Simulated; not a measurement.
Structure: an 8-atom cell of ZrSe3 started from a crystallographic database, at its r2SCAN+rVV10 minimum. The symmetry is P2_1/m (No. 11, monoclinic); a = 5.457 Å, b = 3.764 Å, c = 9.480 Å, β = 97.6° in the conventional setting, 24.12 Å³ an atom. Around Zr lie 8 Se at 2.73–2.90 Å; around Se lie 4 Zr at 2.73–2.90 Å; around Se lie 1 Se at 2.35 Å and 2 Zr at 2.74 Å; around Se lie 1 Se at 2.35 Å and 2 Zr at 2.76 Å.

```
Zr Se
1.0
     5.45674    0.00000   -0.00482
     0.00000    3.76375    0.00000
    -1.24806    0.00000    9.39733
Zr Se
2 6
Cartesian
  0.7391 0.9409 6.1661
  3.4695 2.8228 3.2264
  3.4716 0.9409 5.2095
  0.7371 2.8228 4.1830
  2.2741 0.9409 1.6276
  1.9346 2.8228 7.7649
  4.6197 0.9409 1.5722
  -0.4110 2.8228 7.8203
```

The questions ask for values computed with an electronic-structure code on this geometry. Calculated for a static, non-magnetic cell.

Given (6×8×4 mesh): PBE gives an indirect gap of 0.39 eV, from Y₂–Γ (0.80 of the way from Y₂) to Y₂; the least direct gap is 0.68 eV at Y₂.

Q: What does LDA give for the gap (6×8×4 mesh)?

A: With LDA the valence top lies at k = (-0.104, 0, 0.016) and the conduction bottom at C₂–Y₂ (0.75 of the way from C₂), 0.31 eV higher; the smallest vertical gap, at B–Γ (0.50 of the way from B), is 0.59 eV. The gap differs by -0.08 eV from PBE's.

Q: What does r2SCAN give for the gap (6×8×4 mesh)?

A: With r2SCAN the valence top lies at k = (-0.104, 0, 0.016) and the conduction bottom at Y₂, 0.66 eV higher; the smallest vertical gap, at Y₂, is 0.94 eV. The gap differs by +0.27 eV from PBE's.

Q: How does the gap change from PBE to r2SCANh (4×4×2)?

A: r2SCANh gives an indirect gap of 1.16 eV, from k = (-0.104, 0, 0.016) to Y₂; the least direct gap is 1.46 eV at Y₂. The gap differs by +0.77 eV from PBE's.

Q: What does PBE0 give for the gap (4×4×2 mesh)?

A: With PBE0 the valence top lies at k = (-0.104, 0, 0.016) and the conduction bottom at Y₂, 1.76 eV higher; the smallest vertical gap, at B, is 2.09 eV. The gap differs by +1.37 eV from PBE's.

Q: Roughly how does the cost of the PBE0 run (4×4×2) compare with r2SCAN's (6×8×4)?

A: About 5 times as much (13 core-minutes against 2.4 core-minutes, on 4 threads of Arm Neoverse V1, on a shared host).

The runs are scalar-relativistic, without spin-orbit coupling.

Where an edge lies off the special points, it is a point of the mesh or the k point where a search put PBE's edge or least direct gap, reused for the other functionals, whose own edges may lie a little apart; PBE's own value is read along its path and can be a few hundredths of an eV high.

Coordinates of k points refer to the reciprocal vectors of the primitive cell of the runs.

The meshes of the hybrids are coarse, so their gaps aren't converged to the digits shown.
